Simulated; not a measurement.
## rocksalt-structured ThAs

**What was measured.** A cell as deposited of cubic ThAs (space group Fm-3m), temperature not stated, from the Crystallography Open Database (1963), has a = 5.972 Å and 26.62 Å³/atom.

Computed with an electronic-structure code (plane waves, PAW, 420 eV cutoff): PBE, scalar-relativistic, no spin polarisation, Γ-centred 10×10×10 mesh, 0.05 eV Gaussian smearing; PAW files: the program's generated set soft_2.

```
Th As
1.0
     0.00000    3.00505    3.00505
     3.00505    0.00000    3.00505
     3.00505    3.00505    0.00000
Th As
1 1
Direct
  0.50000 0.50000 0.50000
  0.00000 0.00000 0.00000
```

The start was a prototype's sites filled with these elements; the Crystallography Open Database holds the compound in this structure.

The cell above was scaled in volume, its shape and atoms being fixed by the lattice's symmetry. Energies are counted from the cell above.

Cell and atoms are those of this level's equilibrium.

```json
{"V (Å³/atom)": "25.64", "ΔE (meV/atom)": "28.3", "P (GPa)": "6.4"}
{"V (Å³/atom)": "26.05", "ΔE (meV/atom)": "14.5", "P (GPa)": "4.5"}
{"V (Å³/atom)": "26.59", "ΔE (meV/atom)": "3.5", "P (GPa)": "2.1"}
{"V (Å³/atom)": "27.14", "ΔE (meV/atom)": "0.0", "P (GPa)": "0.0"}
{"V (Å³/atom)": "27.68", "ΔE (meV/atom)": "3.3", "P (GPa)": "-1.9"}
{"V (Å³/atom)": "28.22", "ΔE (meV/atom)": "12.6", "P (GPa)": "-3.6"}
{"V (Å³/atom)": "29.04", "ΔE (meV/atom)": "?", "P (GPa)": "?"}
{"V (Å³/atom)": "29.85", "ΔE (meV/atom)": "71.3", "P (GPa)": "-7.7"}
```

(1) Fill in the withheld row.

(2) What do the points give for the equilibrium volume, the bulk modulus and its pressure derivative (third-order Birch–Murnaghan)?

Answers:

(1) ΔE (meV/atom): 36.7, P (GPa): -5.8.

(2) V0 = 27.14 Å³/atom, B0 = 100 GPa, B0′ = 4.4.

B0·V0 = 99.9 GPa × 27.14 Å³ = 16.92 eV/atom sets the scale: near the minimum ΔE ≈ ½ B0 V0 x², with x = V/V0 − 1, and a pressure of 1.0 GPa squeezes the volume by about 1 %. At the ends of the curve: x = −5.5 % predicts 25.5 meV/atom and the run gives 28.3; x = +10.0 % predicts 84.7 meV/atom and the run gives 71.3. The curve is steeper than the parabola on the compressed side and flatter on the expanded side: the bulk modulus rises with pressure.

**Comparison.** The computed cell (6.010 Å, 27.14 Å³/atom) differs from the database's by +1.9 % in volume, about +0.6 % in length. PBE usually overestimates volumes by a few per cent. Spin–orbit coupling, left out, also moves the volume of such heavy elements' compounds.

For elements this heavy, spin–orbit coupling would shift levels and gaps; it isn't included here. The cell is a metal with an odd number of electrons, and spin polarisation wasn't tried.

Run times: 8 of the runs behind this (PBE single point; inputs of 2 atoms) took 1.8 to 14 s of wall time each (median 2.2 s), on 2 threads (processor not recorded). The program was a development build.
